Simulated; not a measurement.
## Convergence test, Ti$_{5}$Al$_{2}$C$_{3}$

Theory: DFT PBE, scalar-relativistic, plane waves, PAW.

```cif
data_structure
_symmetry_space_group_name_H-M 'P 1'
_symmetry_Int_Tables_number 1
_cell_length_a 16.3031
_cell_length_b 16.3031
_cell_length_c 16.3031
_cell_angle_alpha 10.816
_cell_angle_beta 10.816
_cell_angle_gamma 10.816
_cell_volume 132.55
loop_
_atom_site_label
_atom_site_type_symbol
_atom_site_fract_x
_atom_site_fract_y
_atom_site_fract_z
_atom_site_occupancy
Ti1 Ti 0.50000 0.50000 0.50000 1
Ti2 Ti 0.78481 0.78481 0.78481 1
Ti3 Ti 0.69015 0.69015 0.69015 1
Ti4 Ti 0.30985 0.30985 0.30985 1
Ti5 Ti 0.21519 0.21519 0.21519 1
Al1 Al 0.59610 0.59610 0.59610 1
Al2 Al 0.40390 0.40390 0.40390 1
C1 C 0.86002 0.86002 0.86002 1
C2 C 0.13998 0.13998 0.13998 1
C3 C 0.00000 0.00000 0.00000 1
```

| Quantity | Value |
| --- | --- |
| plane-wave cutoff | 420 eV |
| Γ-centred k-mesh | 6×6×6 |
| spin treatment | unpolarised |

The atoms are held and the smearing width on a coarse mesh is swept. Energies are extrapolated to zero smearing and count from the reference run, 12×12×12 Γ-centred mesh, Gaussian smearing 0.1 eV. The cell isn't necessarily relaxed at this level. Pressure is positive in compression.

```
rule, width (eV)  ΔE (meV/atom)  ΔF, free energy (meV/atom) P (GPa) largest change of a force component (eV/Å)
   Gaussian 0.01          -1.48                       -0.52     0.41                                       0.078
   Gaussian 0.05          -1.60                       -1.06     0.42                                       0.079
    Gaussian 0.1          -1.92                       -2.18     0.43                                       0.079
    Gaussian 0.2          -2.56                       -5.20     0.45                                       0.067
    Gaussian 0.4              ?                           ?        ?                                           ?
```

**Question.** Fill in the withheld rows.

**Answer.** The withheld rows:

| rule, width (eV) | ΔE (meV/atom) | ΔF, free energy (meV/atom) | P (GPa) | largest change of a force component (eV/Å) |
| --- | --- | --- | --- | --- |
| Gaussian 0.4 | -2.55 | -15.8 | 0.56 | 0.045 |

Cost: 5 runs of about 1.3 core-minutes in all, on Intel Xeon Processor @ 2.70GHz (shared hosts).